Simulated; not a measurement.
All numbers below come from DFT PBE, scalar-relativistic, plane waves, PAW.

Cutoff 420 eV; k points 4×4×4 on the computed 14-atom cell (Γ-centred); Gaussian smearing, width 0.02 eV; no spin polarisation.

Structure with the computed forces (eV/Å) in the last three columns:

```xyz
14
Lattice="5.9497 0.0000 0.0000 0.0000 5.9497 0.0000 0.0000 0.0000 5.9497" Properties=species:S:1:pos:R:3:forces:R:3 pbc="T T T" pressure_GPa=71.94
Si    0.0000    0.0000    0.0000    0.0000    0.0000    0.0000
Si    2.9749    2.9749    2.9749    0.0000    0.0000    0.0000
C     4.4623    4.4623    4.4623    0.0000    0.0000    0.0000
C     4.4623    1.4874    1.4874    0.0000    0.0000    0.0000
C     1.4874    1.4874    4.4623    0.0000    0.0000    0.0000
C     1.4874    4.4623    1.4874    0.0000    0.0000    0.0000
N     5.0972    5.0972    5.0972    1.3950    1.3950    1.3950
N     3.8275    2.1223    2.1223   -1.3950    1.3950    1.3950
N     0.8526    0.8526    5.0972   -1.3950   -1.3950    1.3950
N     2.1223    3.8275    2.1223    1.3950   -1.3950    1.3950
N     5.0972    0.8526    0.8526    1.3950   -1.3950   -1.3950
N     3.8275    3.8275    3.8275   -1.3950   -1.3950   -1.3950
N     0.8526    5.0972    0.8526   -1.3950    1.3950   -1.3950
N     2.1223    2.1223    3.8275    1.3950    1.3950   -1.3950
```

Stress tensor (GPa, compression positive):

```
71.94  0.00  0.00
 0.00 71.94  0.00
 0.00  0.00 71.94
```

Time and hardware: the PBE single point behind this (14 atoms in its input) took 1.7 s on 2 threads (processor not recorded). Command: `dft run input.yaml --threads 2 --pin off --max-ram 2662MiB --backend cpu --events-out ev --progress --plain --runs-dir out`. The program was a development build.
